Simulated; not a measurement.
Theory: DFT PBE, scalar-relativistic, plane waves, PAW. Settings: cutoff 420 eV, Γ-centred meshes no coarser than 0.19 Å⁻¹ for metals and 0.3 Å⁻¹ for insulators (2π included), Gaussian smearing.

All energies are static (0 K, no zero-point motion). Only the structures computed here compete, so a lower one can exist. The k mesh leaves about 4 meV/atom of noise in metals. Weakly bound directions are ill-defined at this level, which has no dispersion term (GePt P4/nmm). Spin–orbit coupling is left out. No run is spin-polarised.

5 distinct structures were compared, and only named types are asked about.

Task: Which is lower for GePt, the MnP (Pt on Mn sites) or the litharge (Ge on Pb sites) structure, and by how much?

Result: The MnP (Pt on Mn sites) structure, by 240 meV/atom. It takes 16.9 Å³/atom against 22.6.

Task: Which is lower for GePt, the litharge (Ge on Pb sites) or the AuCd (B19) structure, and by how much?

Result: The litharge (Ge on Pb sites) structure, by 96 meV/atom. It takes 22.6 Å³/atom against 16.4.

Task: Which is lower for GePt, the MnP (Pt on Mn sites) or the CuPt (L1_1) structure, and by how much?

Result: The MnP (Pt on Mn sites) structure, by 292 meV/atom. It takes 16.9 Å³/atom against 16.2.

Timing: 8 of the runs behind this (PBE cell relaxation) needed 16 s to 6.5 min of wall time each (median 57 s), on 1 to 4 threads of various AMD EPYC and Intel Xeon processors (where recorded). Some hosts were shared with other jobs. The program was a development build.
